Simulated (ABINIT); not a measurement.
# HgS (F-43m) in ABINIT: equation of state

How stiff is HgS in PBE, and what volume does it want? The cell is scaled to several volumes.

All numbers are computed with ABINIT 10.8.3 (patched build); they aren't measurements. Logs are shortened: lines on timing, memory, paths and dates and some standing lists are left out, and cuts for length are marked. The log counts tension as positive stress, the text compression.

### 1 Starting point

The structure is cubic, space group F-43m (No. 216). The conventional cell has a = 5.852 Å, b = 5.852 Å, c = 5.852 Å, α = 90.00°, β = 90.00°, γ = 90.00°. Hg (site symmetry -43m) has 4 S at 2.53 Å as nearest neighbours. Around S (site symmetry -43m) lie 4 Hg at 2.53 Å.

Measurements of this composition are mostly on another form, of space group No. 152.

### 2 Equation of state, PBE

The input, run.abi:

```
# Datasets: one volume each
ndtset 7
getwfk -1
scalecart1 3*0.9795861087
scalecart2 3*0.9864848297
scalecart3 3*0.9932883884
scalecart4 3*1.0000000000
scalecart5 3*1.0066227096
scalecart6 3*1.0131594038
scalecart7 3*1.0196128224

# Pseudopotentials
pp_dirpath "./"
pseudos "Hg.GGA_PBE-JTH.xml, S.GGA_PBE-JTH.xml"

# Structure
acell 3*1.0 Angstrom
rprim
     0.0000000000     2.9258500000     2.9258500000
     2.9258500000     0.0000000000     2.9258500000
     2.9258500000     2.9258500000     0.0000000000
ntypat 2
znucl 80 16
natom 2
typat 1 2
xred
     0.0000000000     0.0000000000     0.0000000000
     0.7500000000     0.7500000000     0.7500000000

# Plane-wave basis
ecut 20.0
pawecutdg 40.0
pawxcdev 0

# k points
kptopt 1
ngkpt 8 8 8
nshiftk 1
shiftk 0.0 0.0 0.0

# Exchange and correlation
ixc 11

# Bands and occupations
nband 13
occopt 3
tsmear 0.00183747

# SCF cycle
nstep 100
tolvrs 1.0e-9

# Output
iomode 3
prtwf 1
prtden 0
prteig 0
prtebands 0
```

Potentials or basis: JTH PAW PBE v2.0.

On the command line:

```console
abinit run.abi > log 2>&1
```

run.abo:

```text
.Version 10.8.3 of ABINIT
 DATASET    1 : space group F-4 3 m (#216); Bravais cF (face-center cubic)
================================================================================
 Values of the parameters that define the memory need for DATASET  1.
     intxc =       0    ionmov =       0      iscf =      17    lmnmax =      18
     lnmax =       6     mgfft =      32  mpssoang =       3    mqgrid =    3001
     natom =       2  nloc_mem =       2    nspden =       1   nspinor =       1
    nsppol =       1      nsym =      24    n1xccc =       1    ntypat =       2
    occopt =       3   xclevel =       2
       mpw =        1374          nfft =       32768          nkpt =          29
 PAW method is used; the additional fine FFT grid is defined by:
   mgfftf=        45    nfftf =     91125
================================================================================
================================================================================
[... 71 lines left out ...]
 DATASET    7 : space group F-4 3 m (#216); Bravais cF (face-center cubic)
================================================================================
 Values of the parameters that define the memory need for DATASET  7.
     intxc =       0    ionmov =       0      iscf =      17    lmnmax =      18
     lnmax =       6     mgfft =      36  mpssoang =       3    mqgrid =    3001
     natom =       2  nloc_mem =       2    nspden =       1   nspinor =       1
    nsppol =       1      nsym =      24    n1xccc =       1    ntypat =       2
    occopt =       3   xclevel =       2
       mpw =        1543          nfft =       46656          nkpt =          29
 PAW method is used; the additional fine FFT grid is defined by:
   mgfftf=        48    nfftf =    110592
================================================================================
================================================================================

--------------------------------------------------------------------------------
------------- Echo of variables that govern the present computation ------------
--------------------------------------------------------------------------------
 -outvars: echo values of preprocessed input variables --------
            acell      1.8897261259E+00  1.8897261259E+00  1.8897261259E+00 Bohr
              amu      2.00590000E+02  3.20660000E+01
             ecut      2.00000000E+01 Hartree
           getwfk          -1
              ixc          11
           jdtset        1    2    3    4    5    6    7
         kptrlatt        8    0    0      0    8    0      0    0    8
          kptrlen1     6.12771457E+01
          kptrlen2     6.17086891E+01
          kptrlen3     6.21342797E+01
          kptrlen4     6.25541186E+01
          kptrlen5     6.29683964E+01
          kptrlen6     6.33772935E+01
          kptrlen7     6.37809815E+01
            natom           2
[... 134 lines left out ...]
 Pseudopotential format is: paw10
 basis_size (lnmax)=  6 (lmn_size= 18), orbitals=   0   0   1   1   2   2
 Spheres core radius: rc_sph= 2.40020299
 Shapefunction is SIN type: shapef(r)=[sin(pi*r/rshp)/(pi*r/rshp)]**2
 Radius for shape functions =  2.25617906
 Compensation charge density is not taken into account in XC energy/potential

- pspini: atom type   2  psp file is ./S.GGA_PBE-JTH.xml
 Pseudopotential format is: paw10
 basis_size (lnmax)=  4 (lmn_size=  8), orbitals=   0   0   1   1
 Spheres core radius: rc_sph= 1.90380259
 Shapefunction is SIN type: shapef(r)=[sin(pi*r/rshp)/(pi*r/rshp)]**2
 Radius for shape functions =  1.40128485
 Compensation charge density is not taken into account in XC energy/potential

   8.28133943E+02                                ecore*ucvol(ha*bohr**3)
--------------------------------------------------------------------------------

[... 1131 lines left out ...]
 getcut: wavevector=  0.0000  0.0000  0.0000  ngfft=  36  36  36
         ecut(hartree)=     20.000   => boxcut(ratio)=   2.24296

 getcut : COMMENT -
  Note that boxcut > 2.2 ; recall that boxcut=Gcut(box)/Gcut(sphere) = 2
  is sufficient for exact treatment of convolution.
  Such a large boxcut is a waste : you could raise ecut
  e.g. ecut=   25.154306 Hartrees makes boxcut=2

 Fine grid specifications (used for densities):

 getcut: wavevector=  0.0000  0.0000  0.0000  ngfft=  48  48  48
         ecut(hartree)=     40.000   => boxcut(ratio)=   2.11468
--------------------------------------------------------------------------------
[... 149 lines left out ...]
-Cartesian components of stress tensor (GPa)         [Pressure=  7.0806E-01 GPa]
- sigma(1 1)= -7.08062080E-01  sigma(3 2)=  0.00000000E+00
- sigma(2 2)= -7.08062080E-01  sigma(3 1)=  0.00000000E+00
- sigma(3 3)= -7.08062080E-01  sigma(2 1)=  0.00000000E+00

== END DATASET(S) ==============================================================
================================================================================

 -outvars: echo values of variables after computation  --------
            acell      1.8897261259E+00  1.8897261259E+00  1.8897261259E+00 Bohr
           etotal1    -5.2547645652E+01
           etotal2    -5.2549626202E+01
           etotal3    -5.2551204269E+01
           etotal4    -5.2552399974E+01
           etotal5    -5.2553268095E+01
           etotal6    -5.2553839211E+01
           etotal7    -5.2554148544E+01
            fcart1    -0.0000000000E+00 -0.0000000000E+00 -0.0000000000E+00
                      -0.0000000000E+00 -0.0000000000E+00 -0.0000000000E+00
            fcart2     3.0854450566E-30 -6.1708901132E-30 -3.0854450566E-30
                      -3.0854450566E-30  6.1708901132E-30  3.0854450566E-30
            fcart3    -0.0000000000E+00 -0.0000000000E+00 -0.0000000000E+00
                      -0.0000000000E+00 -0.0000000000E+00 -0.0000000000E+00
            fcart4     6.0874894824E-30  6.0874894824E-30 -1.8262468447E-29
                      -6.0874894824E-30 -6.0874894824E-30  1.8262468447E-29
            fcart5    -3.7796494061E-30 -3.7796494061E-30  1.1338948218E-29
                       3.7796494061E-30  3.7796494061E-30 -1.1338948218E-29
[... 38 lines left out ...]
                       0.0000000000E+00  0.0000000000E+00  0.0000000000E+00
           xangst1     0.0000000000E+00  0.0000000000E+00  0.0000000000E+00
                       4.2991830242E+00  4.2991830242E+00  4.2991830242E+00
           xangst2     0.0000000000E+00  0.0000000000E+00  0.0000000000E+00
                       4.3294599585E+00  4.3294599585E+00  4.3294599585E+00
           xangst3     0.0000000000E+00  0.0000000000E+00  0.0000000000E+00
                       4.3593192468E+00  4.3593192468E+00  4.3593192468E+00
           xangst4     0.0000000000E+00  0.0000000000E+00  0.0000000000E+00
                       4.3887750000E+00  4.3887750000E+00  4.3887750000E+00
           xangst5     0.0000000000E+00  0.0000000000E+00  0.0000000000E+00
                       4.4178405823E+00  4.4178405823E+00  4.4178405823E+00
           xangst6     0.0000000000E+00  0.0000000000E+00  0.0000000000E+00
                       4.4465286624E+00  4.4465286624E+00  4.4465286624E+00
           xangst7     0.0000000000E+00  0.0000000000E+00  0.0000000000E+00
                       4.4748512646E+00  4.4748512646E+00  4.4748512646E+00
             xred      0.0000000000E+00  0.0000000000E+00  0.0000000000E+00
                       7.5000000000E-01  7.5000000000E-01  7.5000000000E-01
 Calculation completed.
```

Run time: 2.5 min. Hardware: 1 thread of Arm Neoverse V2, shared host; peak memory 0.16 GiB.

What came out:

```
Equilibrium volume : 26.96 Å³/atom (rough: see the caveat)
Bulk modulus       : 51 GPa (rough)
```

Energy against volume, from the lowest point:
```tsv
volume (Å³/atom)	energy (meV/atom)
23.544	88.48
24.045	61.53
24.546	40.06
25.047	23.79
25.548	11.98
26.049	4.21
26.550	0.00
```

Caveat: pressures at fixed basis lie under the slope of the energies; the minimum lies near or beyond the end of the volumes run. Spin-orbit coupling is left out, which matters for the levels of Hg.
